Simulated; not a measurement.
# AlRh (Pm-3m): further runs

The runs below take AlRh through single point, with LDA, PBEsol.

All numbers are computed with an electronic-structure code; they aren't measurements. Logs are shortened: lines on timing, memory, paths and dates and some standing lists are left out, and cuts for length are marked.

## Step 1: The structure

It takes space group Pm-3m (No. 221, cubic). The conventional cell has a = 2.977 Å, b = 2.977 Å, c = 2.977 Å, α = 90.00°, β = 90.00°, γ = 90.00°. Rh (site symmetry m-3m) is surrounded by 8 Al at 2.58 Å. Al (site symmetry m-3m) has 8 Rh at 2.58 Å as nearest neighbours.

The cell comes from a database or a generator and needn't be the stable form of this composition.

## Step 2: Single point, LDA

input.yaml

```yaml
crystal:
  lattice:
    - [2.97732247, 0.0, 0.0]
    - [0.0, 2.97732247, 0.0]
    - [0.0, 0.0, 2.97732247]
  atoms:
    - { symbol: Rh, position: [0.5, 0.5, 0.5] }
    - { symbol: Al, position: [0.0, 0.0, 0.0] }
kpoints:
  mp_grid: { grid: [9, 9, 9] }
scf:
  occupations: { method: gaussian, width: 0.1 }
hamiltonian:
  xc: lda
  pseudopotentials: { kind: all_electron, lapw: { basis_error: 0.001 } }
output:
  forces: true
  stress: true
  eigenvalues: true
```

Potentials or basis: all-electron LAPW, scalar-relativistic.

Launch:

```console
dft run input.yaml --threads 1 --pin off --max-ram 3072MiB --backend cpu --events-out ev --progress --plain --runs-dir out
```

Output:

```text
Warning: RAYON_NUM_THREADS=1 ignored (pool sized by the plan → 1); use --threads N
LAPW: plane waves up to 8.037 Å⁻¹, error target 1.0e-3 eV per atom; small_component_spin mean_spin; Al in spheres of 1.161 Å, 11 of its electrons in bands, Dirac shells []; Rh in spheres of 1.417 Å, 27 of its electrons in bands, Dirac shells [] (how accurate: hamiltonian.pseudopotentials.lapw.basis_error, Limitations)
Engine: dft, aarch64-unknown-linux-gnu
Pseudopotentials: kind: all_electron
Pseudopotential: Rh, LAPW, valence charge 27, lapw/all_electron/scalar/gaussian/Rh, Koelling and Harmon's equation, gaussian nucleus
Pseudopotential: Al, LAPW, valence charge 11, lapw/all_electron/scalar/gaussian/Al, Koelling and Harmon's equation, gaussian nucleus
Functional definition: SPW92
  exchange = slater_x
  correlation = pw_c
Crystal: 2 atoms, lattice volume = 26.392 Å³
Basis set: ecut = 246.0790906231581 eV, 251 PW (Γ), exchange–correlation at level 2
Bands: 23, of which v1, the nominal top of the filled ones, is band 19 counted from 1 (18 counted from 0)
Symmetry: 48 space group operations
Space group: Pm-3m (ITA 221), of the structure as read, at distance tolerance 3.0e-5 Å
k-points: 35 of 729
Non-local potential: Rh, projectors of the file, none
Non-local potential: Al, projectors of the file, none
Initial density: superposition of atomic densities (chi_scale 0.1, normalization cell, long waves kept (reshape's long-wave potential 0.00 eV rms))
Initial wavefunctions: plane waves of lowest kinetic energy (no species holds an atomic orbital)
Functional: x = slater, c = lda
iter 1 solved again at ethr=3.30e-4 eV; its pass at ethr=1.00e-1 eV (dr2=1.25e-1 eV) is discarded
SCF iter   1: F=—  HF=-136648.903170 eV  |F-HF|=—  |Δ(HF+E_count)|=         —  Δρ=2.86e-2  dr2=1.26e-1  ethr=3.30e-4  ⟨swp⟩=2.7  Hψ=5398  notcnv=0
preconditioner: auto → none  [insulator: Δε(μ)=0.149 eV  Ē_g=9.167 eV  σ=0.100 eV  W_gap=0.67  n_scr=6 (ndim 8)  ℏωp=25.0 eV  f_vac=0.000  D(μ)=0.47/eV (n_scr^D=0)  ε∞_Penn≈8.5]
SCF iter   2: F=—  HF=-136648.907312 eV  |F-HF|=—  |Δ(HF+E_count)|=   4.14e-3  Δρ=3.63e-2  dr2=5.80e-1  ethr=3.30e-4  ⟨swp⟩=3.0  Hψ=2618  notcnv=0
SCF iter   3: F=—  HF=-136648.397759 eV  |F-HF|=—  |Δ(HF+E_count)|=   5.10e-1  Δρ=8.78e-3  dr2=1.93e-2  ethr=3.30e-4  ⟨swp⟩=2.5  Hψ=2261  notcnv=0
iter 4 solved again at ethr=1.35e-7 eV; its pass at ethr=5.09e-5 eV (dr2=5.12e-5 eV) is discarded
SCF iter   4: F=—  HF=-136648.378470 eV  |F-HF|=—  |Δ(HF+E_count)|=         —  Δρ=6.29e-4  dr2=5.32e-5  ethr=1.35e-7  ⟨swp⟩=2.8  Hψ=4035  notcnv=0
the basis was enlarged: its passes take 572.2 KiB over the memory plan, 1 of 1 planned eigensolver slots
SCF iter   5: F=—  HF=-136648.378402 eV  |F-HF|=—  |Δ(HF+E_count)|=   6.75e-5  Δρ=1.99e-4  dr2=4.56e-6  ethr=1.35e-7  ⟨swp⟩=2.0  Hψ=2276  notcnv=0
SCF iter   6: F=—  HF=-136648.378398 eV  |F-HF|=—  |Δ(HF+E_count)|=   4.17e-6  Δρ=2.74e-5  dr2=7.85e-8  ethr=1.20e-8  ⟨swp⟩=2.0  Hψ=2276  notcnv=0
SCF iter   7: F=-136648.378398 eV  HF=-136648.378398 eV  |F-HF|=2.04e-10  |Δ(HF+E_count)|=   1.57e-8  Δρ=4.17e-6  dr2=2.04e-9  ethr=2.06e-10  ⟨swp⟩=2.0  Hψ=2277  notcnv=0
SCF 1 converged in 7 iterations: F = -136648.378398 eV  dr2 = 2.04e-9
SCF converged after 7 iterations
Free energy (F): -136648.378398 eV
Harris-Foulkes:  -136648.378398 eV  (|F-HF|=2.04e-10)
Internal energy: -136648.377105 eV  (E = F + TS)
E sigma→0 (E₀):  -136648.377751 eV
Entropy (-TS):   -0.001293 eV (-0.647 meV/atom)
Fermi energy:    19.056356 eV
--- Per-component energies (eV) ---
  E_band       = -3322.524652
  E_kinetic    = 142041.272435
  E_xc         = -4139.385278
  E_electrostatic = -274550.264262  (all electrons and nuclei)
  E_smearing   = -0.001293  (= −TS)
  E_closure    = 0.000000  (closes the sum)
  E_atoms      = -136633.261945  (free atoms, spherical and without spin; not in F)
  Σ components = -136648.378398   (vs F -136648.378398, Δ=0.00e0)
  Basis errors (estimates in eV, not in F): energy 2.8e-4 per atom: plane waves 2.4e-4 (1.2e-4 summed), levels above the bands 0.0e0, relativity 3.1e-9, radial functions 4.5e-5, core shells 6.4e-8; eigenvalues (radial functions only) 2.3e-6; not estimated: angular momenta, meshes, grids; target (lapw.basis_error) 1.0e-3; muffin-tin radii Al 1.161 Å, Rh 1.417 Å
--- Forces (eV/Å), atoms counted from 1 ---
  atom   1  Rh     0.00000000    -0.00000000     0.00000000
  atom   2  Al    -0.00000000    -0.00000000    -0.00000000
  max |Σ_I F_I| component: 1.41e-30 eV/Å
--- Stress (GPa, compression-positive) ---
       -6.202222       0.000000       0.000000
        0.000000      -6.202222       0.000000
        0.000000       0.000000      -6.202222
  P = ⅓ Tr σ = -6.2022 GPa (-62.022 kbar)
--- Band table (eV; the first three rows and the last of 35) ---
  k-point 0: bands = ["-277.9438", "-277.9438", "-277.9064", "-277.9064", "-277.9064", "-83.3346", "-59.5441", "-45.5339", "-45.5339", "-45.5339", "-27.4725", "-27.4725", "-27.4725", "8.2895", "14.1446", "14.1446", "17.4293", "17.4293", "17.4293", "24.1204", "24.1204", "24.1204", "28.7821"]
  k-point 1: bands = ["-277.9438", "-277.9438", "-277.9064", "-277.9064", "-277.9064", "-83.3345", "-59.5429", "-45.5347", "-45.5338", "-45.5338", "-27.4903", "-27.4711", "-27.4711", "8.5226", "14.2167", "14.2217", "17.2022", "17.2022", "17.4534", "22.9637", "24.5383", "24.5383", "28.3858"]
  k-point 2: bands = ["-277.9438", "-277.9438", "-277.9064", "-277.9064", "-277.9064", "-83.3344", "-59.5399", "-45.5368", "-45.5336", "-45.5336", "-27.5352", "-27.4675", "-27.4675", "9.1989", "14.3099", "14.4078", "16.7035", "16.7035", "17.5150", "21.1179", "25.6108", "25.6108", "27.4635"]
  k-point 34: bands = ["-277.9438", "-277.9438", "-277.9064", "-277.9064", "-277.9064", "-83.3330", "-59.5140", "-45.5399", "-45.5399", "-45.5399", "-27.5867", "-27.5865", "-27.5865", "13.1430", "13.3482", "13.3482", "18.3432", "18.3432", "20.7820", "21.1787", "22.1824", "22.1824", "26.1266"]
```

It took 6.1 s on 1 thread of Arm Neoverse V1, shared host; peak memory 0.28 GiB.

Results:

| Quantity | Value |
| --- | --- |
| Free energy | -136648.3784 eV |
| Pressure | -6.2 GPa |
| Band gap on the k mesh | none (metal or under the smearing width) |

## Step 3: Single point, PBEsol

input.yaml: that of step 2 with these lines changed.

```diff
@@ -11,5 +11,5 @@
 scf:
-  occupations: { method: gaussian, width: 0.1 }
+  occupations: { method: gaussian, width: 0.02 }
 hamiltonian:
-  xc: lda
+  xc: pbesol
   pseudopotentials: { kind: all_electron, lapw: { basis_error: 0.001 } }
```

Potentials or basis: all-electron LAPW, scalar-relativistic.

Launch:

```console
dft run input.yaml --threads 1 --pin off --max-ram 3072MiB --backend cpu --events-out ev --progress --plain --runs-dir out
```

Output:

```text
Warning: RAYON_NUM_THREADS=1 ignored (pool sized by the plan → 1); use --threads N
LAPW: plane waves up to 8.033 Å⁻¹, error target 1.0e-3 eV per atom; small_component_spin mean_spin; Al in spheres of 1.160 Å, 11 of its electrons in bands, Dirac shells []; Rh in spheres of 1.418 Å, 27 of its electrons in bands, Dirac shells [] (how accurate: hamiltonian.pseudopotentials.lapw.basis_error, Limitations)
Engine: dft, aarch64-unknown-linux-gnu
Pseudopotentials: kind: all_electron
[... 45 lines left out ...]
--- Forces (eV/Å), atoms counted from 1 ---
  atom   1  Rh     0.00000000    -0.00000000     0.00000000
  atom   2  Al    -0.00000000     0.00000000     0.00000000
  max |Σ_I F_I| component: 4.77e-31 eV/Å
--- Stress (GPa, compression-positive) ---
       -1.220105       0.000000       0.000000
        0.000000      -1.220105       0.000000
        0.000000       0.000000      -1.220105
  P = ⅓ Tr σ = -1.2201 GPa (-12.201 kbar)
--- Band table (eV; the first three rows and the last of 35) ---
  k-point 0: bands = ["-277.6455", "-277.6455", "-277.6099", "-277.6099", "-277.6099", "-83.5932", "-59.4813", "-45.2710", "-45.2710", "-45.2710", "-27.3664", "-27.3664", "-27.3664", "8.4393", "14.3043", "14.3043", "17.5924", "17.5924", "17.5924", "24.3277", "24.3277", "24.3277", "28.8923"]
  k-point 1: bands = ["-277.6455", "-277.6455", "-277.6099", "-277.6099", "-277.6099", "-83.5931", "-59.4801", "-45.2718", "-45.2709", "-45.2709", "-27.3841", "-27.3650", "-27.3650", "8.6725", "14.3770", "14.3802", "17.3657", "17.3657", "17.6162", "23.1600", "24.7458", "24.7458", "28.4954"]
  k-point 2: bands = ["-277.6455", "-277.6455", "-277.6099", "-277.6099", "-277.6099", "-83.5930", "-59.4771", "-45.2739", "-45.2707", "-45.2707", "-27.4288", "-27.3614", "-27.3614", "9.3492", "14.4654", "14.5701", "16.8674", "16.8674", "17.6774", "21.3064", "25.8194", "25.8194", "27.5710"]
  k-point 34: bands = ["-277.6455", "-277.6455", "-277.6099", "-277.6099", "-277.6099", "-83.5917", "-59.4514", "-45.2769", "-45.2769", "-45.2769", "-27.4801", "-27.4799", "-27.4799", "13.2942", "13.4979", "13.4979", "18.5131", "18.5131", "20.9526", "21.4410", "22.3301", "22.3301", "26.2788"]
```

It took 6.6 s on 1 thread of Arm Neoverse V1, shared host; peak memory 0.28 GiB.

Results:

```yaml
Free_energy: -136719.9280 eV
Pressure: -1.2 GPa
Band_gap_on_the_k_mesh: none (metal or under the smearing width)
```

Levels at points of the mesh, in eV from the Fermi level:
| k point | band 15 | band 16 | band 17 | band 18 | band 19 | band 20 | band 21 | band 22 | band 23 |
| --- | --- | --- | --- | --- | --- | --- | --- | --- | --- |
| (0.00, 0.00, 0.00) | -4.86 | -4.86 | -1.57 | -1.57 | -1.57 | 5.16 | 5.16 | 5.16 | 9.72 |
